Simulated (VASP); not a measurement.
# CaS: convergence, self-consistent run

CaS, Fm-3m (no. 225), 2 atoms in the cell. LAK; PAW potentials Ca_sv, S (PBE set). VASP 6.6.1.

Wanted: energy within 0.2 meV/atom; levels at the zone centre within 0.003 eV.

What the run is for: comparing ways to start.

Levels at the zone centre: counted from the valence top at that point.

POSCAR:
```
CaS
1.0
    0.0000000000      2.8430000000      2.8430000000
    2.8430000000      0.0000000000      2.8430000000
    2.8430000000      2.8430000000      0.0000000000
Ca S
1 1
Direct
    0.0000000000      0.0000000000      0.0000000000
    0.5000000000      0.5000000000      0.5000000000
```

## How the run starts

| How the run starts | Energy less reference (meV/atom) | Levels at the zone centre, largest deviation (eV) | Time (s) |
|---|---|---|---|
| from scratch: 26 SCF iterations | 0.00 | 0.0000 | 72 |
| PBE orbitals (WAVECAR): 12 + 16 SCF iterations (time of both runs) | 0.00 | 0.0001 | 57 |
| PBE density (CHGCAR): 12 + 23 SCF iterations (time of both runs) | 0.00 | 0.0002 | 74 |
| loose PBE orbitals: 9 + 17 SCF iterations (time of both runs) | 0.00 | 0.0000 | 56 |

Chosen: from scratch: 26 SCF iterations; no other choice that stays within half of the tolerance saves 30 % of the time.

The chosen settings are those of the reference run.

Values of the reference run: Levels at the zone centre: 0, 0, 4.915 eV from the valence top at Gamma.

## The input

INCAR:
```
SYSTEM = CaS
METAGGA = LAK
ISMEAR = 0
SIGMA = 0.03
LWAVE = .False.
LCHARG = .False.
ISIF = 2
PREC = Accurate
LASPH = .True.
LREAL = .False.
ALGO = Normal
EDIFF = 1E-6
NELM = 120
GGA_COMPAT = .False.
ENCUT = 440
EFERMI = MIDGAP
LMIXTAU = .True.
```

KPOINTS:
```
k-points
0
Gamma
  7 7 7
```

Commands:
```
cat potpaw_PBE.64/Ca_sv/POTCAR potpaw_PBE.64/S/POTCAR > POTCAR
mpirun -np 1 vasp_std > vasp.out
```

The chosen input took VASP 6.6.1 72 s on 1 core (Intel Xeon Platinum 8259CL @ 2.50GHz (Skylake/Cascade Lake)), a shared host.
